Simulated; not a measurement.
## AlGaP2: Sc on a Ga site

Level of theory: DFT PBE, scalar-relativistic, plane waves, PAW. (420 eV cutoff, 1×1×1 k-mesh, Gaussian smearing of 0.01 eV, collinear spin in charge +1, -1 alone)

Host crystal, relaxed:

```
Al Ga P
1.0
     3.89608    0.00000    0.00000
     0.00000    3.89608    0.00000
     0.00000    0.00000    5.50200
Al Ga P
1 1 2
Direct
  0.50000 0.50000 0.50000
  0.00000 0.00000 0.00000
  0.00000 0.50000 0.25116
  0.50000 0.00000 0.74884
```

Supercell of 16 atoms, rows in host cell vectors: 1 1 -1; -1 1 1; 1 -1 1. Atoms relax at the host's cell, keeping the symmetry that the supercell leaves at the site. The cell is small, so energies carry finite-size errors of tenths of an eV. The zone centre alone is far too coarse a mesh for this cell, so the numbers show that error and aren't the defect's converged properties. The host's Kohn–Sham gap is 1.63 eV.

Defect: Sc on a Ga site, charge +1.

Command:

```bash
dft run input.yaml --threads 4 --pin off --max-ram 8192MiB --backend cpu --events-out ev --progress --plain --runs-dir out
```

The input:

```yaml
crystal:
  lattice:
    - [3.8960751457, 3.8960751457, -5.5019999399]
    - [-3.8960751457, 3.8960751457, 5.5019999399]
    - [3.8960751457, -3.8960751457, 5.5019999399]
  atoms:
    - { symbol: Al, position: [0.5, 0.5082244954, 0.4917755046] }
    - { symbol: Al, position: [0.5, -0.0082244954, 0.0082244954] }
    - { symbol: Al, position: [-0.0164489907, -0.0082244954, 0.4917755046] }
    - { symbol: Al, position: [0.0164489907, 0.5082244954, 0.0082244954] }
    - { symbol: Sc, position: [0.0, 0.0, 0.0], spin: 0.2 }
    - { symbol: Ga, position: [0.0, 0.5, 0.5] }
    - { symbol: Ga, position: [0.5, 0.4829050121, -0.0170949879] }
    - { symbol: Ga, position: [0.5, 0.0170949879, 0.5170949879] }
    - { symbol: P, position: [0.7599868624, 0.3971632314, 0.637176369] }
    - { symbol: P, position: [0.7320767022, 0.8532550957, 0.1211783935], spin: 0.2 }
    - { symbol: P, position: [0.2400131376, 0.8771895067, 0.637176369] }
    - { symbol: P, position: [0.2679232978, 0.3891016913, 0.1211783935], spin: 0.2 }
    - { symbol: P, position: [0.2400131376, 0.362823631, 0.6028367686] }
    - { symbol: P, position: [0.2679232978, 0.8788216065, 0.1467449043], spin: 0.2 }
    - { symbol: P, position: [0.7320767022, 0.8788216065, 0.6108983087], spin: 0.2 }
    - { symbol: P, position: [0.7599868624, 0.362823631, 0.1228104933] }
  host:
    lattice:
      - [3.8960751457, 0.0, 0.0]
      - [0.0, 3.8960751457, 0.0]
      - [0.0, 0.0, 5.5019999399]
    atoms:
      - { symbol: Al, position: [0.5, 0.5, 0.5] }
      - { symbol: Ga, position: [0.0, 0.0, 0.0] }
      - { symbol: P, position: [0.0, 0.5, 0.2511565535] }
      - { symbol: P, position: [0.5, 0.0, 0.7488434465] }
total_charge: 1
basis:
  ecutwfc: 420
  xc_grid: 2
kpoints:
  mp_grid: { grid: [1, 1, 1], shift: [0.0, 0.0, 0.0] }
hamiltonian:
  xc: pbe
scf:
  occupations: { method: gaussian, width: 0.01 }
output:
  forces: true
  stress: false
  eigenvalues: true
  populations: true
  charged_corrections:
    defect_position: [0.0, 0.0, 0.0]
    epsilon: [[11.5754, 0.0, 0.0], [0.0, 11.5754, 0.0], [0.0, 0.0, 11.6347]]
magnetization:
  spin_polarized: true
relax:
  adjacent_minimum: "off"
  f_tol: 0.025
  max_steps: 45
```

From the output:

```
Warning: RAYON_NUM_THREADS=4 ignored (pool sized by the plan → 4); use --threads N
Crystal: 16 atoms, lattice volume = 334.068 Å³
Basis set: ecut = 420 eV, 6463 PW (Γ), exchange–correlation on 108×108×108 points (8 copies of the dense FFT grid, shifted against one another)
Bands: 67, of which v1, the nominal top of the filled ones, is band 51 counted from 1 (50 counted from 0)
Symmetry: 8 space group operations
Space group: I-4m2 (ITA 119), of the structure as read, at distance tolerance 6.9e-5 Å
k-points: 1
relax step   1: F+E_penalty+E_count = -21682.74490848 eV  Δ(F+E_penalty+E_count) = +0.000e0 eV  max|allowed force component| = 3.460e-1 eV/Å  Δτ_max = 0.0000 Å
relax step   2: F+E_penalty+E_count = -21682.76279421 eV  Δ(F+E_penalty+E_count) = -1.789e-2 eV  max|allowed force component| = 1.318e-1 eV/Å  Δτ_max = 0.0145 Å
relax step   3: F+E_penalty+E_count = -21682.76656964 eV  Δ(F+E_penalty+E_count) = -3.775e-3 eV  max|allowed force component| = 2.654e-2 eV/Å  Δτ_max = 0.0113 Å
relax step   4: F+E_penalty+E_count = -21682.76829410 eV  Δ(F+E_penalty+E_count) = -1.724e-3 eV  max|allowed force component| = 4.118e-2 eV/Å  Δτ_max = 0.0261 Å
relax step   5: F+E_penalty+E_count = -21682.77081941 eV  Δ(F+E_penalty+E_count) = -2.525e-3 eV  max|allowed force component| = 4.684e-2 eV/Å  Δτ_max = 0.0308 Å
relax step   6: F+E_penalty+E_count = -21682.77174892 eV  Δ(F+E_penalty+E_count) = -9.295e-4 eV  max|allowed force component| = 1.444e-2 eV/Å  Δτ_max = 0.0336 Å
relax step   7: F+E_penalty+E_count = -21682.77174901 eV  Δ(F+E_penalty+E_count) = -8.874e-8 eV  max|allowed force component| = 1.436e-2 eV/Å  Δτ_max = 0.0000 Å
SCF converged after 3 iterations
Free energy (F): -21682.771749 eV
E sigma→0 (E₀):  -21682.768928 eV
Fermi energy:    6.047111 eV
```

The relaxation gained 0.03 eV in 7 steps. The run took 11 s on 4 threads of Arm Neoverse V1, on a shared host, peak memory 0.59 GiB.